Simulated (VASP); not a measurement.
A run of VASP 6.6.1 is set up as follows.

Contents of POSCAR:

```
LiO
1.0
    2.6716060000      0.0000000000      0.0000000000
    0.0000000000      2.6716060000      0.0000000000
    0.0000000000      0.0000000000      2.1318820000
O Li
1 1
Direct
    0.5000000000      0.5000000000      0.5000000000
    0.0000000000      0.0000000000      0.0000000000
```

File INCAR.step1:

```
  ALGO = Normal
  EDIFF = 1E-5
  ENCUT = 520
  GGA = PE
  ISIF = 2
  ISMEAR = -1
  LASPH = T
  LREAL = F
  LWAVE = T
  NELM = 100
  PREC = Accurate
  SIGMA = 0.05
```

File INCAR.step2:

```
  AEXX = 0.2
  ALGO = Normal
  EDIFF = 1E-6
  ENCUT = 520
  GGA = PE
  HFRCUT = -1
  ISIF = 2
  ISMEAR = -1
  ISTART = 1
  LASPH = T
  LCHARG = F
  LHFCALC = T
  LREAL = F
  LWAVE = F
  NELM = 100
  PREC = Accurate
  PRECFOCK = Fast
  SIGMA = 0.05
```

The input KPOINTS:

```
k-points
0
Gamma
  5 5 6
```

Potentials or basis: VASP PAW PBE potentials, release 64 (O, Li_sv).

Launch:

```console
$ cat potpaw_PBE.64/O/POTCAR potpaw_PBE.64/Li_sv/POTCAR > POTCAR
$ cp INCAR.step1 INCAR
$ mpirun -np 1 vasp_std > vasp.out
$ cp INCAR.step2 INCAR
$ mpirun -np 1 vasp_std > vasp.out
```

Question: Estimate the band gap on the k mesh.

Answer: None (metal or under the smearing width).

Caveat: the k mesh is coarse (spacing up to 0.49 Å⁻¹), so the values aren't converged, least of all with exact exchange; an odd number of electrons without spin polarisation forces a metal; a magnetic or distorted state may lie lower.

The PBE0(alpha) single point behind this (2 atoms in its input) took 58 s (wall time) on one MPI rank of Intel Xeon 6975P-C (Granite Rapids). The host was shared with other jobs, which can slow a run.
